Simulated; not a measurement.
## Zn2SeS: the effect of functional

Crystal: Zn2SeS.

```
Se Zn S
1.0
     1.95375    1.12800    6.38365
    -1.95375    1.12800    6.38365
     0.00000   -2.25600    6.38365
Se Zn S
1 2 1
Cartesian
  0.0000 0.0000 11.9603
  0.0000 0.0000 9.5061
  0.0000 0.0000 0.0717
  0.0000 0.0000 2.4006
```

The cell comes from a database or a generator and needn't be the stable form of this composition.

Alike in all runs:

- Program: an electronic-structure code
- Task: band structure
- Potentials or basis: all-electron LAPW, scalar-relativistic
- Basis error allowed: 0.002 eV/atom
- k mesh: 8 × 8 × 8
- Occupations: fermi-dirac, width 0.05 eV
- Spin: no spin polarisation

| functional | cutoff | gap on the mesh (eV) | pressure (GPa) | largest force (eV/Å) |
| --- | --- | --- | --- | --- |
| PBEsol | 296 eV (chosen from the basis error) | 1.37 | -1.1 | 0.02 |
| LDA | 297 eV (chosen from the basis error) | ? | ? | ? |
| r2SCAN | 296 eV (chosen from the basis error) | 2.05 | 0.1 | 0.02 |

Task: What does the run with functional LDA give?

Result: gap on the mesh 1.25 eV; pressure -3.6 GPa; largest force 0.01 eV/Å.

Wall times with 4 atoms in the input: LDA band structure, 86 s; PBEsol band structure, 88 s; r2SCAN band structure, 95 s. They ran on 2 threads of Arm Neoverse V1. Each time covers all that its run computed. The hosts were shared, and the program was a development build.
